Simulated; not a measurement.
Runs of the program on TiRh. Symmetry: P4/mmm, No. 123, tetragonal system. Conventional cell: a = 2.988 Å, b = 2.988 Å, c = 3.350 Å, α = 90.00°, β = 90.00°, γ = 90.00°. Rh (site symmetry 4/mmm) has 8 Ti at 2.70 Å and 4 Rh at 2.99 Å as nearest neighbours. Ti (site symmetry 4/mmm) is surrounded by 8 Rh at 2.70 Å and 4 Ti at 2.99 Å.

```tsv
task	level	spin	cell	k mesh	points for each segment of the path	gap on the mesh (eV)	pressure (GPa)	relaxed volume (Å³/atom)
band structure	LDA	SOC, no magnetisation	as given	7 × 7 × 6	14	none	-12.1	-
relaxation of cell and atoms	PBEsol	off	relaxed	9 × 9 × 8	-	none	0.0	14.44
relaxation of cell and atoms	revPBE+D3(BJ)	off	relaxed	9 × 9 × 8	-	none	0.0	14.17
band structure	PBEsol	off	as given	9 × 9 × 8	14	none	(a)	-
relaxation of cell and atoms	BLYP	off	relaxed	9 × 9 × 8	-	none	0.0	(b)
```

Alike in all rows: potentials or basis built-in PAW; cutoff (eV) 420; smearing fermi-dirac 0.05 eV.

Question: Fill in the values left out.

Answer: (a) -6.7; (b) 15.59.

Caveats: the PAW data sets come from PBE, with cores solved anew for the run's functional, which leaves a small shift of forces and pressure; the plane-wave basis is chosen anew once the cell has moved, so the energies of steps on either side of that aren't comparable (some runs); pairwise dispersion overbinds metals, which lowers pressure and volume (some runs).

A k mesh can miss the band edges, and rows without SOC leave out spin-orbit coupling on Rh.

A gap of «none» marks a metal or a gap under the smearing width.

Runs at the PBE level aren't shown here.

Wall-clock times with 2 atoms in the input: PBEsol band structure, 4.6 s; PBEsol cell relaxation, 17 s; revPBE+D3(BJ) cell relaxation, 18 s; BLYP cell relaxation, 22 s; LDA band structure with spin-orbit coupling, 27 s. They ran on 2 threads of AMD EPYC (Zen 3). The times give a sense of scale, and aren't a controlled comparison. The hosts were shared, and the program was a development build.
